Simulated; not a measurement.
A crystal relaxed with r2SCAN+rVV10 in a plane-wave code has space group C2/c (No. 15) and a = 6.145 Å, b = 11.774 Å, c = 9.645 Å, β = 94.3°.

| atom | site | x | y | z |
| --- | --- | --- | --- | --- |
| Xx | 8f | 0.1993 | 0.1295 | 0.0793 |
| H | 8f | 0.3789 | 0.0547 | 0.1458 |
| Cl | 8f | 0.8485 | 0.1097 | 0.0786 |
| Cl | 8f | 0.2585 | 0.1803 | 0.8527 |

The r2SCAN gap is indirect, 5.30 eV (k = (0.188, 0.188, 0.438) to k = (0.234, 0.240, -0.073)), below the direct gap of 5.39 eV at k = (0, -1/2, 1/4). The HSE06 gap is indirect, 6.20 eV (k = (0.188, 0.188, 0.438) to k = (0.234, 0.240, -0.073)), below the direct gap of 6.27 eV at L₂. Meshes: r2SCAN 6×6×4, HSE06 4×4×2. r2SCAN's ε∞ is 2.9 along x and y, 2.8 along z.

Q: Which element is Xx?
A. B
B. In
C. Tl
D. Ga

A: D. Xx is Ga: GaHCl2 (C2/c) from a database of computed structures. Around Ga lie 1 H at 1.52 Å and 3 Cl at 2.17–2.34 Å; around H lie 1 Ga at 1.52 Å; around Cl lie 1 Ga at 2.17 Å; around Cl lie 2 Ga at 2.32–2.34 Å.

The values are computed, spin-unpolarised, and not measurements.

Where an edge lies off the special points, it is a point of the mesh or the k point where a search put PBE's edge or least direct gap, reused for the other functionals, whose own edges may lie a little apart.

Coordinates of k points refer to the reciprocal vectors of the primitive cell of the runs.

The meshes of the hybrids are coarse, so their gaps aren't converged to the digits shown.

For a response run the program warns that the ground state's bands aren't all converged, so ε∞ carries an extra error.

Time and hardware: 7 timed runs behind this (inputs of 16 atoms) took 8.3 s to 2.2 min of wall time each (median 80 s), on one NVIDIA H100 GPU, with 2 threads of AMD EPYC 7R13 (Zen 3). Of these: PBE band structure, 8.3 s; r2SCAN single point, 8.9 s; r2SCAN+rVV10 relaxation, 30 s; HSE06 single point, 2 min. The times give a sense of scale, and aren't a controlled comparison. The hosts were shared, and the program was a development build.
